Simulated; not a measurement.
Calculated quadrupolar parameters for NaYF4

The cell is a Materials Project structure (computed, not necessarily an observed phase), atoms as given.

Space group P-6 (No. 174); a = 5.9646, c = 6.9758 Å, γ = 120.00°.

```
site  Wyckoff  site symmetry       x       y       z
 Na1       2g            3..  0.0000  0.0000  0.7850
 Na3       1c           -6..  0.3333  0.6667  0.0000
  Y4       2i            3..  0.6667  0.3333  0.2461
  Y6       1d           -6..  0.3333  0.6667  0.5000
  F7       3k            m..  0.9112  0.3017  0.5000
  F8       3j            m..  0.8942  0.2754  0.0000
 F11       6l              1  0.0753  0.6766  0.2627
```

One atom of each set is listed.

Method: Kohn–Sham DFT, PBE, plane waves and PAW, with spin–orbit coupling, 420 eV cutoff, Γ-centred 4×4×3 k-points, Fermi–Dirac smearing 0.02 eV.

Conventions: |V_zz| ≥ |V_yy| ≥ |V_xx|, η = (V_xx − V_yy)/V_zz, C_Q = eQV_zz/h.

Na-23: I = 3/2, Q = 104.0 mb. Nuclear quadrupole moments: year-2017 set (Pyykkö).

```
site  atoms                              first shell  V_zz (10²¹ V/m²)     η  C_Q (MHz)
 Na1      2   6 F at 2.21–2.53 Å; also 3 F at 2.90 Å              1.64  0.00       4.12
 Na3      1                       9 F at 2.41–2.49 Å             -0.35  0.00     -0.875
  Y4      2                       9 F at 2.27–2.36 Å             -0.19  0.00          –
  Y6      1                       9 F at 2.28–2.37 Å             -4.87  0.00          –
  F7      3  3 Y at 2.36–2.37 Å; also 2 Na at 2.90 Å             -3.13  0.38          –
  F8      3       2 Y at 2.32 Å, 3 Na at 2.49–2.53 Å             -4.36  0.02          –
 F11      6  2 Na at 2.21–2.41 Å, 2 Y at 2.27–2.28 Å              3.18  0.54          –
```

An axis of threefold or higher order runs through Na1, Na3, Y4 and Y6, so V_zz lies along it and η is zero.

Y, F have no stable isotope with a ground-state quadrupole moment in the table, so no C_Q is given.

The run took 2.6 min of wall time (2.6 min of CPU time) and 1.4 GiB at its peak, on 1 thread of Intel Xeon Platinum 8488C (Sapphire Rapids) (x86_64; 2 cores open to the job, memory cap 2.5 GiB, no GPU), a shared host with a load of 0.5 a core.
